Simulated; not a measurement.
# SbAs (R3m): notebook

The runs below take SbAs through single point, equation of state, with PBE.

All numbers are computed with an electronic-structure code; they aren't measurements. Logs are shortened: lines on timing, memory, paths and dates and some standing lists are left out, and cuts for length are marked.

## (1) The crystal as given

It takes space group R3m (No. 160, trigonal). Conventional cell: a = 4.065 Å, b = 4.065 Å, c = 11.150 Å, α = 90.00°, β = 90.00°, γ = 120.00°. Sb (site symmetry 3m) has 3 As at 2.73 Å as nearest neighbours. Around As (site symmetry 3m) lie 3 Sb at 2.73 Å.

The cell is a database's computed one.

## (2) Single point, PBE, 25.00 Å³/atom (volume scaled by 0.94)

The input, input.yaml:

```yaml
crystal:
  lattice:
    - [1.9912185168, 1.1496305467, 3.640724148]
    - [-1.9912185168, 1.1496305467, 3.640724148]
    - [0.0, -2.2992610934, 3.640724148]
  atoms:
    - { symbol: Sb, position: [0.77090159, 0.77090159, 0.77090159] }
    - { symbol: As, position: [0.22910041, 0.22910041, 0.22910041] }
hamiltonian:
  xc: pbe
  pseudopotentials: { kind: paw, partial_waves: polarizable }
kpoints:
  mp_grid: { grid: [8, 8, 8] }
scf:
  occupations: { method: fermi_dirac, width: 0.05 }
output:
  forces: true
  stress: true
  eigenvalues: true
```

Potentials or basis: built-in PAW polarizable.

Launch:

```sh
dft run input.yaml --threads 2 --pin off --max-ram 5120MiB --backend cpu --events-out ev --progress --plain --runs-dir out
```

Standard output:

```text
Warning: RAYON_NUM_THREADS=2 ignored (pool sized by the plan → 2); use --threads N
Engine: dft, x86_64-unknown-linux-gnu
Pseudopotentials: kind: paw
Pseudopotential: Sb, paw, valence charge 15, recommended cutoff 420 eV (normal), Sb.paw
Pseudopotential: As, paw, valence charge 15, recommended cutoff 420 eV (normal), As.paw
Functional definition: PBE
  parameter kappa = 0.804
  parameter beta = 0.06672455060314922
  exchange = pbe_x(kappa = kappa, mu = beta*pi^2/3)
  correlation = pbe_c(beta = beta)
Crystal: 2 atoms, lattice volume = 50.005 Å³
Basis set: ecut = 420 eV, 991 PW (Γ), exchange–correlation on 60×60×60 points (8 copies of the dense FFT grid, shifted against one another)
Bands: 19, of which v1, the nominal top of the filled ones, is band 15 counted from 1 (14 counted from 0)
Symmetry: 6 space group operations
Space group: R3m (ITA 160), of the structure as read, at distance tolerance 3.7e-5 Å
k-points: 65 of 512 (time reversal used)
Non-local potential: Sb, projectors of the file, l = 0: 2, l = 1: 2, l = 2: 2, l = 3: 2
Non-local potential: As, projectors of the file, l = 0: 2, l = 1: 2, l = 2: 3, l = 3: 1
PAW form: soft (Blöchl's): semilocal exchange-correlation on the pseudo side does not see the compensation charge
PAW one-centre angular grid: Sb, 590 points (default); XC on 64 Gauss nodes
PAW one-centre angular grid: As, 590 points (default); XC on 64 Gauss nodes
Initial density: superposition of atomic densities (neutral atoms: chi_scale 0, normalization atom), corrected by the library's trained network
Initial wavefunctions: pseudopotential atomic-orbital guess
Functional: x = pbe(κ = 0.804, μ = 0.2195149727645171), c = pbe(β = 0.06672455060314922)
Partial waves of As: polarizable
Partial waves of Sb: polarizable
SCF iter   1: F=—  HF=-11340.586899 eV  |F-HF|=—  |Δ(HF+E_count)|=         —  Δρ=2.11e-3  dr2=3.01e-3  ethr=1.77e-3  ⟨swp⟩=6.0  Hψ=6222  notcnv=0
preconditioner: auto → none  [insulator: Δε(μ)=0.144 eV  Ē_g=9.566 eV  σ=0.050 eV  W_gap=0.59  n_scr=14 (ndim 8)  ℏωp=16.6 eV  f_vac=0.004  D(μ)=0.29/eV (n_scr^D=0)  ε∞_Penn≈4.0]
SCF iter   2: F=—  HF=-11340.585762 eV  |F-HF|=—  |Δ(HF+E_count)|=   1.14e-3  Δρ=1.01e-3  dr2=5.06e-4  ethr=1.00e-5  ⟨swp⟩=2.1  Hψ=2462  notcnv=0
SCF iter   3: F=—  HF=-11340.585757 eV  |F-HF|=—  |Δ(HF+E_count)|=   5.05e-6  Δρ=3.89e-4  dr2=9.08e-5  ethr=1.69e-6  ⟨swp⟩=2.9  Hψ=1944  notcnv=0
SCF iter   4: F=—  HF=-11340.585764 eV  |F-HF|=—  |Δ(HF+E_count)|=   7.13e-6  Δρ=9.09e-5  dr2=3.18e-6  ethr=3.03e-7  ⟨swp⟩=2.0  Hψ=1461  notcnv=0
SCF iter   5: F=—  HF=-11340.585764 eV  |F-HF|=—  |Δ(HF+E_count)|=   1.70e-7  Δρ=2.78e-5  dr2=2.44e-7  ethr=1.06e-8  ⟨swp⟩=2.0  Hψ=1887  notcnv=0
SCF iter   6: F=-11340.585765 eV  HF=-11340.585765 eV  |F-HF|=3.57e-8  |Δ(HF+E_count)|=   2.45e-7  Δρ=9.01e-6  dr2=1.74e-8  ethr=3.33e-10  ⟨swp⟩=6.3  Hψ=5593  notcnv=0
SCF 1 converged in 6 iterations: F = -11340.585765 eV  dr2 = 1.74e-8
SCF converged after 6 iterations
Free energy (F): -11340.585765 eV
Harris-Foulkes:  -11340.585765 eV  (|F-HF|=3.57e-8)
Internal energy: -11340.583284 eV  (E = F + TS)
E sigma→0 (E₀):  -11340.584524 eV
Entropy (-TS):   -0.002481 eV (-1.241 meV/atom)
Fermi energy:    11.068811 eV
--- Per-component energies (eV) ---
  E_band       = -389.172644
  E_kinetic    = 310.913741
  E_local      = -3253.120110  (includes V_loc(G=0)·N_el)
  E_nonlocal   = -308.487764
  E_hartree    = 1649.553419
  E_xc         = -218.429313
  E_vxc        = -176.463458  (∫ρ·V_xc dr)
  E_paw        = -6409.806720  (= ΣΔE_a)
  E_vpaw       = -261.119841  (= ΣTr[D̂ρ^β])
  E_aug_tail   = 0.000007  (compensation charges beyond the density's cutoff)
  E_ewald      = -3111.206543
  E_smearing   = -0.002481  (= −TS)
  E_closure    = 0.000000  (closes the sum)
  Σ components = -11340.585765   (vs F -11340.585765, Δ=0.00e0)
--- Forces (eV/Å), atoms counted from 1 ---
  atom   1  Sb     0.00000000    -0.00000000    -0.57215463
  atom   2  As     0.00000000     0.00000000     0.57217653
  max |Σ_I F_I| component: 2.19e-5 eV/Å
--- Stress (GPa, compression-positive) ---
        6.209932       0.000000       0.000000
        0.000000       6.209932      -0.000000
        0.000000      -0.000000       4.390577
  P = ⅓ Tr σ = 5.6035 GPa (56.035 kbar)
--- Band table (eV; the first three rows and the last of 65) ---
  k-point 0: bands = ["-25.1530", "-25.1530", "-25.1389", "-25.1389", "-25.1318", "-18.6178", "-18.6178", "-18.5829", "-18.5829", "-18.5753", "-3.2175", "5.6507", "8.4410", "8.9499", "8.9499", "12.7945", "13.8546", "13.8546", "16.9541"]
  k-point 1: bands = ["-25.1529", "-25.1527", "-25.1389", "-25.1388", "-25.1317", "-18.6183", "-18.6162", "-18.5836", "-18.5834", "-18.5741", "-3.0257", "4.9261", "8.4839", "8.8469", "9.0632", "12.9111", "13.4243", "13.5649", "16.0805"]
  k-point 2: bands = ["-25.1527", "-25.1521", "-25.1388", "-25.1387", "-25.1314", "-18.6197", "-18.6123", "-18.5851", "-18.5845", "-18.5713", "-2.4612", "3.3869", "8.3624", "8.6338", "9.5293", "12.1970", "12.6321", "12.8334", "16.3299"]
  k-point 64: bands = ["-25.1528", "-25.1528", "-25.1383", "-25.1383", "-25.1315", "-18.6197", "-18.6197", "-18.5806", "-18.5806", "-18.5732", "-1.8933", "1.4157", "9.2839", "9.2839", "10.3920", "11.5412", "11.5412", "12.5920", "18.1846"]
```

It took 2 s on 2 threads of AMD EPYC 7B13 (Zen 3), shared host; peak memory 0.48 GiB.

What came out:

- Free energy: -11340.5858 eV
- Pressure: 5.6 GPa
- Largest force: 0.572 eV/Å
- Band gap on the k mesh: none (metal or under the smearing width)

## (3) Single point, PBE, 25.53 Å³/atom (volume scaled by 0.96)

input.yaml, as its differences from that of step 2:

```diff
@@ -2,5 +2,5 @@
   lattice:
-    - [1.9912185168, 1.1496305467, 3.640724148]
-    - [-1.9912185168, 1.1496305467, 3.640724148]
-    - [0.0, -2.2992610934, 3.640724148]
+    - [2.0052416444, 1.1577268032, 3.6663638952]
+    - [-2.0052416444, 1.1577268032, 3.6663638952]
+    - [0.0, -2.3154536064, 3.6663638952]
   atoms:
```

Potentials or basis: built-in PAW polarizable.

Launch:

```sh
dft run input.yaml --threads 2 --pin off --max-ram 5120MiB --backend cpu --events-out ev --progress --plain --runs-dir out
```

Wall time 2.2 s (2 threads of AMD EPYC 7B13 (Zen 3), shared host); peak memory 0.48 GiB.

The run converged. Its results:

| Item | Value |
| --- | --- |
| Free energy | -11340.6174 eV |
| Pressure | 4.0 GPa |
| Largest force | 0.423 eV/Å |
| Band gap on the k mesh | none (metal or under the smearing width) |

## (4) Single point, PBE, 26.07 Å³/atom (volume scaled by 0.98)

input.yaml, as its differences from that of step 3:

```diff
@@ -2,5 +2,5 @@
   lattice:
-    - [2.0052416444, 1.1577268032, 3.6663638952]
-    - [-2.0052416444, 1.1577268032, 3.6663638952]
-    - [0.0, -2.3154536064, 3.6663638952]
+    - [2.0190713342, 1.1657113783, 3.6916499625]
+    - [-2.0190713342, 1.1657113783, 3.6916499625]
+    - [0.0, -2.3314227566, 3.6916499625]
   atoms:
@@ -19 +19,5 @@
   eigenvalues: true
+  write_density: true
+  write_potential: true
+  elf: true
+  volumetric_format: npy
```

Launch:

```sh
dft run input.yaml --threads 2 --pin off --max-ram 5120MiB --backend cpu --events-out ev --progress --plain --runs-dir out
```

Run time: 3.2 s. Hardware: 2 threads of AMD EPYC 7B13 (Zen 3), shared host; peak memory 0.49 GiB.

The run converged. Its results:

| Item | Value |
| --- | --- |
| Free energy | -11340.6387 eV |
| Pressure | 2.5 GPa |
| Largest force | 0.287 eV/Å |
| Band gap on the k mesh | none (metal or under the smearing width) |

## (5) Single point, PBE, 26.60 Å³/atom

The input, input.yaml:

```yaml
crystal:
  lattice:
    - [2.0327141219, 1.1735880455, 3.7165943]
    - [-2.0327141219, 1.1735880455, 3.7165943]
    - [0.0, -2.3471760909, 3.7165943]
  atoms:
    - { symbol: Sb, position: [0.77090159, 0.77090159, 0.77090159] }
    - { symbol: As, position: [0.22910041, 0.22910041, 0.22910041] }
hamiltonian:
  xc: pbe
  pseudopotentials: { kind: paw, partial_waves: polarizable }
kpoints:
  mp_grid: { grid: [8, 8, 8] }
scf:
  occupations: { method: fermi_dirac, width: 0.05 }
output:
  forces: true
  stress: true
  eigenvalues: true
```

Launch:

```sh
dft run input.yaml --threads 2 --pin off --max-ram 5120MiB --backend cpu --events-out ev --progress --plain --runs-dir out
```

It took 2.5 s on 2 threads of AMD EPYC 7B13 (Zen 3), shared host; peak memory 0.48 GiB.

Results (log left out):

```yaml
Free_energy: -11340.6506 eV
Pressure: 1.1 GPa
Largest_force: 0.160 eV/Å
Band_gap_on_the_k_mesh: none (metal or under the smearing width)
```

## (6) Single point, PBE, 27.13 Å³/atom (volume scaled by 1.02)

input.yaml, as its differences from that of step 5:

```diff
@@ -2,5 +2,5 @@
   lattice:
-    - [2.0327141219, 1.1735880455, 3.7165943]
-    - [-2.0327141219, 1.1735880455, 3.7165943]
-    - [0.0, -2.3471760909, 3.7165943]
+    - [2.0461761971, 1.1813603783, 3.7412082246]
+    - [-2.0461761971, 1.1813603783, 3.7412082246]
+    - [0.0, -2.3627207564, 3.7412082246]
   atoms:
@@ -19 +19,5 @@
   eigenvalues: true
+  write_density: true
+  write_potential: true
+  elf: true
+  volumetric_format: npy
```

Potentials or basis: built-in PAW polarizable.

Launch:

```sh
dft run input.yaml --threads 2 --pin off --max-ram 5120MiB --backend cpu --events-out ev --progress --plain --runs-dir out
```

Run time: 3.3 s. Hardware: 2 threads of AMD EPYC 7B13 (Zen 3), shared host; peak memory 0.5 GiB.

It converged, with:

```yaml
Free_energy: -11340.6541 eV
Pressure: -0.1 GPa
Largest_force: 0.043 eV/Å
Band_gap_on_the_k_mesh: none (metal or under the smearing width)
```

## (7) Single point, PBE, 27.66 Å³/atom (volume scaled by 1.04)

The input, input.yaml:

```yaml
crystal:
  lattice:
    - [2.0594634279, 1.1890317645, 3.7655024652]
    - [-2.0594634279, 1.1890317645, 3.7655024652]
    - [0.0, -2.3780635289, 3.7655024652]
  atoms:
    - { symbol: Sb, position: [0.77090159, 0.77090159, 0.77090159] }
    - { symbol: As, position: [0.22910041, 0.22910041, 0.22910041] }
hamiltonian:
  xc: pbe
  pseudopotentials: { kind: paw, partial_waves: polarizable }
kpoints:
  mp_grid: { grid: [8, 8, 8] }
scf:
  occupations: { method: fermi_dirac, width: 0.05 }
output:
  forces: true
  stress: true
  eigenvalues: true
```

Launch:

```sh
dft run input.yaml --threads 2 --pin off --max-ram 5120MiB --backend cpu --events-out ev --progress --plain --runs-dir out
```

Wall time 2.4 s (2 threads of AMD EPYC 7B13 (Zen 3), shared host); peak memory 0.49 GiB.

It converged, with:

- Free energy: -11340.6500 eV
- Pressure: -1.2 GPa
- Largest force: 0.066 eV/Å
- Band gap on the k mesh: none (metal or under the smearing width)

## (8) Single point, PBE, 28.19 Å³/atom (volume scaled by 1.06)

input.yaml, as its differences from that of step 7:

```diff
@@ -2,5 +2,5 @@
   lattice:
-    - [2.0594634279, 1.1890317645, 3.7655024652]
-    - [-2.0594634279, 1.1890317645, 3.7655024652]
-    - [0.0, -2.3780635289, 3.7655024652]
+    - [2.072581383, 1.1966054194, 3.789487204]
+    - [-2.072581383, 1.1966054194, 3.789487204]
+    - [0.0, -2.3932108388, 3.789487204]
   atoms:
```

Launch:

```sh
dft run input.yaml --threads 2 --pin off --max-ram 5120MiB --backend cpu --events-out ev --progress --plain --runs-dir out
```

It took 2.5 s on 2 threads of AMD EPYC 7B13 (Zen 3), shared host; peak memory 0.48 GiB.

The run converged. Its results:

- Free energy: -11340.6390 eV
- Pressure: -2.1 GPa
- Largest force: 0.167 eV/Å
- Band gap on the k mesh: none (metal or under the smearing width)

## (9) Equation of state, PBE

Potentials or basis: built-in PAW polarizable.

This step only gathers the single runs of the series.

What came out:

| Quantity | Value |
| --- | --- |
| Equilibrium volume | 27.10 Å³/atom |
| Bulk modulus at fixed shape and positions | 59 GPa |
| Pressure derivative of the bulk modulus | 4.3 |

Energy against volume, from the lowest point:
```tsv
volume (Å³/atom)	energy (meV/atom)
25.003	34.18
25.535	18.35
26.067	7.71
26.599	1.74
27.131	0.00
27.663	2.06
28.194	7.54
```

Caveat: the cell was scaled at fixed shape and fractional positions, which overstates the stiffness of a crystal with free parameters, most of all of layers and chains.
